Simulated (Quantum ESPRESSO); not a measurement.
# Ta2Se (P4/nmm) in Quantum ESPRESSO: settings compared, part 2 of 2

Quantum ESPRESSO 7.5. The steps go on from the part before.

**6. Single point, LDA, 19.04 Å³/atom**

File pw.in:

```
&CONTROL
  calculation = 'scf'
  prefix = 'pwscf'
  outdir = './tmp'
  pseudo_dir = './pseudo'
  tprnfor = .true.
  tstress = .true.
  disk_io = 'nowf'
/
&SYSTEM
  ibrav = 0
  nat = 6
  ntyp = 2
  ecutwfc = 56
  ecutrho = 448
  nbnd = 43
  occupations = 'smearing'
  smearing = 'fd'
  degauss = 0.00367493
/
&ELECTRONS
  conv_thr = 1.2d-09
  electron_maxstep = 120
  mixing_beta = 0.5
/
ATOMIC_SPECIES
Ta   180.9479 ta_lda_v1.uspp.F.UPF
Se    78.9710 se_lda_v1.uspp.F.UPF
CELL_PARAMETERS angstrom
   3.3973516448    0.0000000000    0.0000000000
   0.0000000000    3.3973516448    0.0000000000
   0.0000000000    0.0000000000    9.8971144804
ATOMIC_POSITIONS crystal
Ta     0.0000000000    0.5000000000    0.9224000000
Ta     0.5000000000    0.0000000000    0.0776000000
Ta     0.0000000000    0.5000000000    0.2447000000
Ta     0.5000000000    0.0000000000    0.7553000000
Se     0.0000000000    0.5000000000    0.6335000000
Se     0.5000000000    0.0000000000    0.3665000000
K_POINTS automatic
8 8 3 0 0 0
```

Potentials or basis: GBRV 1.5 LDA.

Command:

```
> OMP_NUM_THREADS=1 mpirun -n 2 pw.x -nk 2 -in pw.in > pw.out
```

Run time: 89 s. Hardware: 2 MPI ranks of Arm Neoverse V2, shared host; peak memory 1.1 GiB.

It converged, with:

- Free energy: -8901.7515 eV
- Pressure: -9.7 GPa
- Largest force: 0.473 eV/Å
- Band gap on the k mesh: none (metal or under the smearing width)

**7. Single point, LDA, 19.41 Å³/atom**

Changes to pw.in since step 6:

```diff
@@ -29,5 +29,5 @@
 CELL_PARAMETERS angstrom
-   3.3973516448    0.0000000000    0.0000000000
-   0.0000000000    3.3973516448    0.0000000000
-   0.0000000000    0.0000000000    9.8971144804
+   3.4194129879    0.0000000000    0.0000000000
+   0.0000000000    3.4194129879    0.0000000000
+   0.0000000000    0.0000000000    9.9613832584
 ATOMIC_POSITIONS crystal
```

Command:

```
> OMP_NUM_THREADS=1 mpirun -n 2 pw.x -nk 2 -in pw.in > pw.out
```

Run time: 84 s. Hardware: 2 MPI ranks of Arm Neoverse V2, shared host; peak memory 1.1 GiB.

Results (log left out):

* Free energy: -8901.5975 eV
* Pressure: -12.4 GPa
* Largest force: 0.644 eV/Å
* Band gap on the k mesh: none (metal or under the smearing width)

**8. Single point, LDA, 19.79 Å³/atom**

Changes to pw.in since step 7:

```diff
@@ -29,5 +29,5 @@
 CELL_PARAMETERS angstrom
-   3.4194129879    0.0000000000    0.0000000000
-   0.0000000000    3.4194129879    0.0000000000
-   0.0000000000    0.0000000000    9.9613832584
+   3.4411932757    0.0000000000    0.0000000000
+   0.0000000000    3.4411932757    0.0000000000
+   0.0000000000    0.0000000000   10.0248332701
 ATOMIC_POSITIONS crystal
```

Command:

```
> OMP_NUM_THREADS=1 mpirun -n 2 pw.x -nk 2 -in pw.in > pw.out
```

Wall time 90 s (2 MPI ranks of Arm Neoverse V2, shared host); peak memory 1.1 GiB.

The run converged. Its results:

```
Free energy            : -8901.4077 eV
Pressure               : -14.8 GPa
Largest force          : 0.801 eV/Å
Band gap on the k mesh : none (metal or under the smearing width)
```

**9. Equation of state, LDA**

Potentials or basis: GBRV 1.5 LDA.

This step only gathers the single runs of the series.

What came out:

```yaml
Equilibrium_volume: 17.97 Å³/atom
Bulk_modulus_at_fixed_shape_and_positions: 188 GPa
Pressure_derivative_of_the_bulk_modulus: 4.2
```

Energy against volume, from the lowest point:
```csv
volume (Å³/atom),energy (meV/atom)
17.546,5.96
17.919,0.00
18.292,3.26
18.665,14.80
19.039,33.78
19.412,59.43
19.785,91.07
```

Caveat: the cell was scaled at fixed shape and fractional positions, which overstates the stiffness of a crystal with free parameters, most of all of layers and chains.

**10. Band structure, r2SCAN**

File pw.in:

```
&CONTROL
  calculation = 'scf'
  prefix = 'pwscf'
  outdir = './tmp'
  pseudo_dir = './pseudo'
  tprnfor = .true.
  tstress = .true.
  disk_io = 'low'
/
&SYSTEM
  ibrav = 0
  celldm(1) = 8
  nat = 6
  ntyp = 2
  ecutwfc = 75
  nbnd = 76
  input_dft = 'r2scan'
  occupations = 'smearing'
  smearing = 'fd'
  degauss = 0.00367493
  nosym = .true.
/
&ELECTRONS
  conv_thr = 1d-08
  electron_maxstep = 120
  mixing_beta = 0.5
/
ATOMIC_SPECIES
Ta   180.9479 Ta_ONCV_PBE-1.2.upf
Se    78.9710 Se_ONCV_PBE-1.2.upf
CELL_PARAMETERS alat
  0.7972282088265   0.0000000000000   0.0000000000000
  0.0000000000000   0.7972282088265   0.0000000000000
  0.0000000000000   0.0000000000000   2.3224734071651
ATOMIC_POSITIONS crystal
Ta     0.0000000000    0.5000000000    0.9224000000
Ta     0.5000000000    0.0000000000    0.0776000000
Ta     0.0000000000    0.5000000000    0.2447000000
Ta     0.5000000000    0.0000000000    0.7553000000
Se     0.0000000000    0.5000000000    0.6335000000
Se     0.5000000000    0.0000000000    0.3665000000
K_POINTS automatic
3 3 1 0 0 0
```

File bands.in:

```
&CONTROL
  calculation = 'bands'
  prefix = 'pwscf'
  outdir = './tmp'
  pseudo_dir = './pseudo'
  disk_io = 'low'
  verbosity = 'high'
/
&SYSTEM
  ibrav = 0
  celldm(1) = 8
  nat = 6
  ntyp = 2
  ecutwfc = 75
  nbnd = 76
  input_dft = 'r2scan'
  occupations = 'smearing'
  smearing = 'fd'
  degauss = 0.00367493
  nosym = .true.
/
&ELECTRONS
  conv_thr = 1d-08
  electron_maxstep = 120
  mixing_beta = 0.5
  diago_full_acc = .true.
  startingwfc = 'random'
/
ATOMIC_SPECIES
Ta   180.9479 Ta_ONCV_PBE-1.2.upf
Se    78.9710 Se_ONCV_PBE-1.2.upf
CELL_PARAMETERS alat
  0.7972282088265   0.0000000000000   0.0000000000000
  0.0000000000000   0.7972282088265   0.0000000000000
  0.0000000000000   0.0000000000000   2.3224734071651
ATOMIC_POSITIONS crystal
Ta     0.0000000000    0.5000000000    0.9224000000
Ta     0.5000000000    0.0000000000    0.0776000000
Ta     0.0000000000    0.5000000000    0.2447000000
Ta     0.5000000000    0.0000000000    0.7553000000
Se     0.0000000000    0.5000000000    0.6335000000
Se     0.5000000000    0.0000000000    0.3665000000
K_POINTS crystal
60
 0.0000000000  0.0000000000  0.0000000000 1
 0.0000000000  0.0714285714  0.0000000000 1
 0.0000000000  0.1428571429  0.0000000000 1
 0.0000000000  0.2142857143  0.0000000000 1
 0.0000000000  0.2857142857  0.0000000000 1
 0.0000000000  0.3571428571  0.0000000000 1
 0.0000000000  0.4285714286  0.0000000000 1
 0.0000000000  0.5000000000  0.0000000000 1
 0.0714285714  0.5000000000  0.0000000000 1
 0.1428571429  0.5000000000  0.0000000000 1
 0.2142857143  0.5000000000  0.0000000000 1
 0.2857142857  0.5000000000  0.0000000000 1
 0.3571428571  0.5000000000  0.0000000000 1
 0.4285714286  0.5000000000  0.0000000000 1
 0.5000000000  0.5000000000  0.0000000000 1
 0.4500000000  0.4500000000  0.0000000000 1
 0.4000000000  0.4000000000  0.0000000000 1
 0.3500000000  0.3500000000  0.0000000000 1
 0.3000000000  0.3000000000  0.0000000000 1
 0.2500000000  0.2500000000  0.0000000000 1
 0.2000000000  0.2000000000  0.0000000000 1
 0.1500000000  0.1500000000  0.0000000000 1
 0.1000000000  0.1000000000  0.0000000000 1
 0.0500000000  0.0500000000  0.0000000000 1
 0.0000000000  0.0000000000  0.0000000000 1
 0.0000000000  0.0000000000  0.2500000000 1
 0.0000000000  0.0000000000  0.5000000000 1
 0.0000000000  0.0714285714  0.5000000000 1
 0.0000000000  0.1428571429  0.5000000000 1
 0.0000000000  0.2142857143  0.5000000000 1
 0.0000000000  0.2857142857  0.5000000000 1
 0.0000000000  0.3571428571  0.5000000000 1
 0.0000000000  0.4285714286  0.5000000000 1
 0.0000000000  0.5000000000  0.5000000000 1
 0.0625000000  0.5000000000  0.5000000000 1
 0.1250000000  0.5000000000  0.5000000000 1
 0.1875000000  0.5000000000  0.5000000000 1
 0.2500000000  0.5000000000  0.5000000000 1
 0.3125000000  0.5000000000  0.5000000000 1
 0.3750000000  0.5000000000  0.5000000000 1
 0.4375000000  0.5000000000  0.5000000000 1
 0.5000000000  0.5000000000  0.5000000000 1
 0.4583333333  0.4583333333  0.5000000000 1
 0.4166666667  0.4166666667  0.5000000000 1
 0.3750000000  0.3750000000  0.5000000000 1
 0.3333333333  0.3333333333  0.5000000000 1
 0.2916666667  0.2916666667  0.5000000000 1
 0.2500000000  0.2500000000  0.5000000000 1
 0.2083333333  0.2083333333  0.5000000000 1
 0.1666666667  0.1666666667  0.5000000000 1
 0.1250000000  0.1250000000  0.5000000000 1
 0.0833333333  0.0833333333  0.5000000000 1
 0.0416666667  0.0416666667  0.5000000000 1
 0.0000000000  0.0000000000  0.5000000000 1
 0.0000000000  0.5000000000  0.0000000000 1
 0.0000000000  0.5000000000  0.2500000000 1
 0.0000000000  0.5000000000  0.5000000000 1
 0.5000000000  0.5000000000  0.0000000000 1
 0.5000000000  0.5000000000  0.2500000000 1
 0.5000000000  0.5000000000  0.5000000000 1
```

Potentials or basis: SG15 PBE 1.2.

Command:

```
> OMP_NUM_THREADS=1 mpirun -n 2 pw.x -in pw.in > pw.out
> OMP_NUM_THREADS=1 mpirun -n 2 pw.x -nk 2 -in bands.in > bands.out
```

It took 16 min on 2 MPI ranks of Arm Neoverse V2, shared host; peak memory 0.8 GiB.

The run converged. Its results:

| Quantity | Value |
| --- | --- |
| Free energy | -27478.4473 eV |
| Pressure | -4.7 GPa |
| Largest force | 0.704 eV/Å |
| Band gap on the k mesh | none (metal or under the smearing width) |

Forces on the atoms (eV/Å):
```
Ta   0.000  0.000  0.629
Ta   0.000  0.000 -0.630
Ta   0.000  0.000 -0.704
Ta   0.000  0.000  0.704
Se   0.000  0.000  0.564
Se   0.000  0.000 -0.564
```

Stress tensor (GPa, compression positive):
```
-2.70  0.00  0.00
 0.00 -2.70  0.00
 0.00  0.00 -8.64
```

Levels at the corners of the path, in eV from the Fermi level:
```tsv
point	band 57	band 58	band 59	band 60	band 61	band 62	band 63	band 64
Γ	-1.17	-0.14	0.12	0.12	0.35	0.35	0.70	1.43
X	-1.45	-1.45	-1.31	-1.31	0.57	0.57	1.27	1.27
M	-2.01	-2.01	-0.57	-0.57	1.49	1.49	2.86	2.86
Γ	-1.17	-0.14	0.12	0.12	0.35	0.35	0.70	1.43
Z	-1.12	-0.14	0.12	0.12	0.33	0.33	0.70	1.14
R	-1.49	-1.49	-1.09	-1.09	0.79	0.79	1.50	1.50
A	-2.01	-2.01	-0.54	-0.54	1.05	1.05	2.93	2.93
Z	-1.12	-0.14	0.12	0.12	0.33	0.33	0.70	1.14
X	-1.45	-1.45	-1.31	-1.31	0.57	0.57	1.27	1.27
R	-1.49	-1.49	-1.09	-1.09	0.79	0.79	1.50	1.50
M	-2.01	-2.01	-0.57	-0.57	1.49	1.49	2.86	2.86
A	-2.01	-2.01	-0.54	-0.54	1.05	1.05	2.93	2.93
```

Caveat: the k mesh is coarse (spacing up to 0.64 Å⁻¹), so the values aren't converged; the potentials were made for another functional, which shifts forces and pressure; spin-orbit coupling is left out, which moves the levels of the heavy elements.
